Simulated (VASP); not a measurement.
Crystal: YSi.

```
CELL_PARAMETERS angstrom
2.14330 -5.28377 0.00000
2.14330 5.28377 0.00000
0.00000 0.00000 3.83365
ATOMIC_POSITIONS crystal
Y 0.14063 0.85937 0.25000
Y 0.85937 0.14063 0.75000
Si 0.42448 0.57552 0.25000
Si 0.57552 0.42448 0.75000
```

The cell is a database's computed one.

| Quantity | Value |
| --- | --- |
| Program | VASP 6.6.1 |
| Task | relaxation of cell and atoms |
| Functional | PBEsol |
| Potentials or basis | VASP PAW PBE potentials, release 64 (Y_sv, Si) |
| Cutoff | 600 eV |
| k mesh | 10 × 10 × 10 |
| Occupations | methfessel-paxton, width 0.1 eV |
| Spin | no spin polarisation |

At the start: pressure -2.7 GPa; volume 21.71 Å³/atom.

**Question.** Where does the relaxation end?

**Answer.** Over 7 steps the energy falls by 5.9 meV/atom and the volume is 21.07 Å³/atom (-2.9 %); space group Cmcm (No. 63, to 0.05 Å).

Step by step:
| step | energy change (eV) | largest force (eV/Å) | pressure (GPa) | volume (Å³) |
| --- | --- | --- | --- | --- |
| 1 | 0.0000 | 0.0706 | -2.74 | 86.83 |
| 2 | -0.0083 | 0.0705 | 2.45 | 82.24 |
| 3 | -0.0231 | 0.0707 | 0.02 | 84.24 |
| 4 | -0.0231 | 0.0707 | 0.08 | 84.19 |
| 5 | -0.0235 | 0.0280 | 0.06 | 84.19 |
| 6 | -0.0235 | 0.0089 | 0.06 | 84.18 |
| 7 | -0.0236 | 0.0064 | -0.04 | 84.28 |

Final structure:
```cif
data_structure
_symmetry_space_group_name_H-M 'P 1'
_symmetry_Int_Tables_number 1
_cell_length_a 5.6420
_cell_length_b 5.6420
_cell_length_c 3.8046
_cell_angle_alpha 90.000
_cell_angle_beta 90.000
_cell_angle_gamma 135.901
_cell_volume 84.28
loop_
_atom_site_label
_atom_site_type_symbol
_atom_site_fract_x
_atom_site_fract_y
_atom_site_fract_z
_atom_site_occupancy
Y1 Y 0.14061 0.85939 0.25000 1
Y2 Y 0.85939 0.14061 0.75000 1
Si1 Si 0.42380 0.57620 0.25000 1
Si2 Si 0.57620 0.42380 0.75000 1
```

Caveat: the PAW data sets were made with another functional, which shifts forces and pressure a little.

Time and hardware: the PBEsol cell relaxation behind this (4 atoms in its input) needed 12 min (wall time) on 2 MPI ranks of Intel Xeon Platinum 8488C (Sapphire Rapids). Command: `mpirun -np 2 vasp_std > vasp.out`. The host was shared with other jobs, which can slow a run.
